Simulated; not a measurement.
NiS:

```xyz
4
Lattice="3.4250 0.0000 0.0000 -1.7125 2.9661 0.0000 0.0000 0.0000 5.3400" Properties=species:S:1:pos:R:3 pbc="T T T"
Ni    0.0000    0.0000    2.6700
Ni    0.0000    0.0000    0.0000
S     1.7125    0.9887    4.0050
S     0.0000    1.9774    1.3350
```

- Program: an electronic-structure code
- Task: relaxation of cell and atoms
- Functional: PBEsol
- Potentials or basis: built-in PAW
- Cutoff: 420 eV (not typed: the program's choice for these potentials)
- k mesh: 9 × 9 × 5
- Occupations: fermi-dirac, width 0.05 eV
- Spin: collinear spin, ferromagnetic start
- Starting moments: [1.0, 1.0, 0.0, 0.0] μB

At the start: volume 13.56 Å³/atom.

Q: How do energy, volume and symmetry change on relaxing?

A: It ends after 6 steps and the volume is 12.75 Å³/atom (-6.0 %); space group P6_3/mmc (No. 194, to 0.05 Å); moment 0.00 μB per cell.

The path:
```
step  energy change (eV)  largest force (eV/Å)  volume (Å³)
   1              0.0000                0.0000        54.25
   2             -0.0917                0.0000        52.43
   3             -0.1154                0.0000        50.76
   4             -0.1164                0.0000        50.95
   5             -0.1165                0.0000        50.98
   6             -0.1156                0.0000        50.98
```

Final structure:
```
Ni S
1.0
     3.40383    0.00000    0.00000
    -1.70191    2.94780    0.00000
     0.00000    0.00000    5.08115
Ni S
2 2
Cartesian
  0.0000 0.0000 2.5406
  0.0000 0.0000 0.0000
  1.7019 0.9826 3.8109
  0.0000 1.9652 1.2703
```

Caveat: the plane-wave basis is chosen anew once the cell has moved, so the energies of steps on either side of that aren't comparable; the PAW data sets come from PBE, with cores solved anew for the run's functional, which leaves a small shift of forces and pressure; the starting moments weren't kept.

The PBEsol cell relaxation behind this (4 atoms in its input) needed 46 s of wall time on 2 threads of Intel Xeon at 2.5 GHz (Skylake/Cascade Lake), with a peak memory of 0.43 GiB. Command: `dft run input.yaml --threads 2 --pin off --max-ram 5632MiB --backend cpu --events-out ev --progress --plain --runs-dir out`. The host was shared with other jobs. The program was a development build.
